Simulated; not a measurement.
EuZn2P2: the effect of fixed moment

EuZn2P2:

```xyz
5
Lattice="4.0642 0.0000 0.0000 -2.0321 3.5197 0.0000 0.0000 0.0000 6.9107" Properties=species:S:1:pos:R:3 pbc="T T T"
Eu    0.0000    0.0000    0.0000
Zn    0.0000    2.3465    4.3818
Zn    2.0321    1.1732    2.5289
P     0.0000    2.3465    1.8675
P     2.0321    1.1732    5.0432
```

The cell is a database's computed one.

Alike in all runs:

- Program: an electronic-structure code
- Task: single point
- Functional: PBE
- Potentials or basis: built-in PAW
- Cutoff: 420 eV (not typed: the program's choice for these potentials)
- k mesh: 6 × 6 × 4
- Occupations: fermi-dirac, width 0.05 eV

| fixed moment | spin | starting moments | energy over the lowest run (meV/atom) | pressure (GPa) | largest force (eV/Å) |
| --- | --- | --- | --- | --- | --- |
| 0 | collinear spin, program default start | - | 1424.5 | -2.1 | 0.44 |
| 1.8 | collinear spin, ferromagnetic start | [1.8, 0.0, 0.0, 0.0, 0.0] μB | 896.4 | -0.8 | 0.29 |
| 5.2 | collinear spin, ferromagnetic start | [5.2, 0.0, 0.0, 0.0, 0.0] μB | ? | ? | ? |
| 7 | collinear spin, ferromagnetic start | [7.0, 0.0, 0.0, 0.0, 0.0] μB | 0.0 | 0.5 | 0.20 |
| 8.8 | collinear spin, ferromagnetic start | [8.8, 0.0, 0.0, 0.0, 0.0] μB | 398.0 | 1.1 | 0.46 |
| 10.5 | collinear spin, ferromagnetic start | [10.5, 0.0, 0.0, 0.0, 0.0] μB | 988.1 | 4.7 | 0.66 |
| 14 | collinear spin, ferromagnetic start | [14.0, 0.0, 0.0, 0.0, 0.0] μB | 2592.8 | 15.3 | 0.60 |

Question: What does the run with fixed moment 5.2 give?

Answer: Energy over the lowest run 271.3 meV/atom; pressure -0.7 GPa; largest force 0.16 eV/Å.

Worked out: A parabola through the other rows of the energy over the lowest run, of slope -61.3 meV/atom per unit of fixed moment there, gives 110.0 meV/atom, against the run's 271.3. A parabola through the other rows of the pressure, of slope 0.593 GPa per unit of fixed moment there, gives -1.9 GPa, against the run's -0.7. The largest force follows no smooth curve through the other rows.

Caveats: the total moment is fixed, so each spin has its own Fermi level; the thresholds are loose for stress; a cell with one magnetic atom can't hold antiferromagnetic order, which such compounds often take (some runs).

Run times: 7 timed runs behind this (PBE single point; inputs of 5 atoms) took 2.6 to 5.2 s of wall time each (median 3.1 s), on 2 threads of AMD EPYC 9R45 (Zen 5). Launch command: `dft run input.yaml --threads 2 --pin off --max-ram 5632MiB --backend cpu --events-out ev --progress --plain --runs-dir out`. The hosts were shared, and the program was a development build.
